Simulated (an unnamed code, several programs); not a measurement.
FeAs2 (Pnnm) from a database of computed structures, relaxed with PBE in the unnamed code (plane waves, PAW): the symmetry is Pnnm (No. 58, orthorhombic); conventional cell a = 5.304 Å, b = 5.989 Å, c = 2.886 Å, 15.28 Å³ an atom. Fe has 6 As at 2.36–2.38 Å; As has 3 Fe at 2.36–2.38 Å and 1 As at 2.52 Å. The cell was then scaled with its shape and fractional coordinates held, which makes it stiffer than a relaxed compression. Calculated for a static, non-magnetic cell.

```
V (Å³/atom)  E (meV/atom)
     14.360         27.82
     14.818          6.58
     15.277          0.00
     16.193         21.98
```

Question: Pass a cubic E = c₀ + c₁u + c₂u² + c₃u³, with u = V − 15.162 Å³, through these points.

Answer: c₀ = 0.39, c₁ = -6.889, c₂ = 30.967, c₃ = -3.8532 (meV and Å³).

Question: Where is the minimum, and what bulk modulus follows?

Answer: dE/du = 0 at u = +0.114, so V₀ = 15.28 Å³. B = V₀ d²E/dV² = 15.28 × (2c₂ + 6c₃u) = 15.28 × 59.307 = 906 meV/Å³, and 1 meV/Å³ is 0.16022 GPa: 145 GPa. A third-order Birch-Murnaghan fit to all five points gives 15.28 Å³ and 144 GPa.

Question: Predict the energy and the pressure at the withheld volume, 15.735 Å³.

Answer: With u = +0.573: E ≈ 5.89 meV and P = −dE/dV ≈ -3.97 GPa. The run gives 5.78 meV and, from its stress, -3.95 GPa.

Cost: 5 of the runs behind this (PBE single point; inputs of 6 atoms) took 6.7 to 7.6 s of wall time each (median 7.3 s), on 2 threads of Arm Neoverse V1. Launch command: `dft run input.yaml --threads 2 --pin off --max-ram 3686MiB --backend cpu --events-out ev --progress --plain --runs-dir out`. The hosts were shared, so the times are rough. The unnamed code was a development build.
